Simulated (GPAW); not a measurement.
Runs of GPAW 26.7.0 on SnSe2. The structure is trigonal, space group P-3m1 (No. 164). Conventional cell: a = 3.811 Å, b = 3.811 Å, c = 6.136 Å, α = 90.00°, β = 90.00°, γ = 120.00°. Sn (site symmetry -3m) has 6 Se at 2.68 Å as nearest neighbours. Se (site symmetry 3m) has 3 Sn at 2.68 Å as nearest neighbours. 

```csv
task,level,potentials or basis,spin,cell,k mesh,cutoff (eV),smearing,eigensolver,optimizer,fmax,max steps,band path,mesh quality,gap on the mesh (eV),pressure (GPa),largest force (eV/Å)
relaxation of cell and atoms,BLYP+D3(BJ),"PAW data sets generated in the run's folder for this functional, pw",off,relaxed,6 × 6 × 3,600,fermi-dirac 0.05 eV,davidson,LBFGS,0.02 eV/Å,60,-,not flagged,0.38,0.0,-
band structure,revTPSS,"GPAW PAW data sets (gpaw-data 1.2.1), pw","SOC, no magnetisation",as given,6 × 6 × 3,600,fermi-dirac 0.05 eV,davidson,-,-,-,"GMKGALHA,LM,KH",not flagged,0.78,2.9,(a)
relaxation of cell and atoms,LDA,"the program's PAW data sets (release 1.2.1) made for this functional, pw",off,relaxed to 5 GPa,6 × 6 × 3,600,fermi-dirac 0.05 eV,-,BFGS,0.02 eV/Å,60,-,not flagged,none,4.9,-
band structure,WC,"PAW data sets generated in the run's folder for this functional, pw","SOC, no magnetisation",as given,6 × 6 × 3,600,fermi-dirac 0.05 eV,-,-,-,-,"GMKGALHA,LM,KH",not flagged,0.64,2.6,(c)
band structure,vdW-DF2,"GPAW PAW data sets (gpaw-data 1.2.1), pw","SOC, no magnetisation",as given,6 × 6 × 3,600,fermi-dirac 0.05 eV,-,-,-,-,"GMKGALHA,LM,KH",not flagged,0.69,-,(b)
```

Question: Fill in the values left out.

Answer: (a) 0.55; (b) 1.49; (c) 0.58.

Caveats: spin-orbit coupling was added after a scalar SCF, so levels and gaps hold it while energy, forces, pressure and moments don't (some runs); this program's spin-orbit splittings come out too wide for heavy elements (some runs); the real-space grid changes only in steps as the cell moves (some runs); the PAW data sets were made with another functional, which shifts forces and pressure a little (some runs); this functional lacks dispersion, which binds the layers, so the pressure and a relaxed spacing across them are unreliable (some runs); spin-orbit coupling is left out, which moves the levels of the heavy elements (some runs); an odd mesh through Γ misses points on the zone boundary, where band edges often lie (some runs).

A k mesh can miss the band edges, and rows without SOC leave out spin-orbit coupling on Se, Sn.

A gap of «none» marks a metal or a gap under the smearing width.

Runs at the PBE level aren't shown here.

Wall time of the runs with 3 atoms in the input: vdW-DF2 band structure, 2 min; WC band structure, 2.3 min; BLYP+D3(BJ) cell relaxation, 3.4 min; LDA cell relaxation, 4.4 min; revTPSS band structure, 7.2 min. They ran on one thread of Arm Neoverse V1. The times give a sense of scale, and aren't a controlled comparison. The hosts were shared with other jobs.
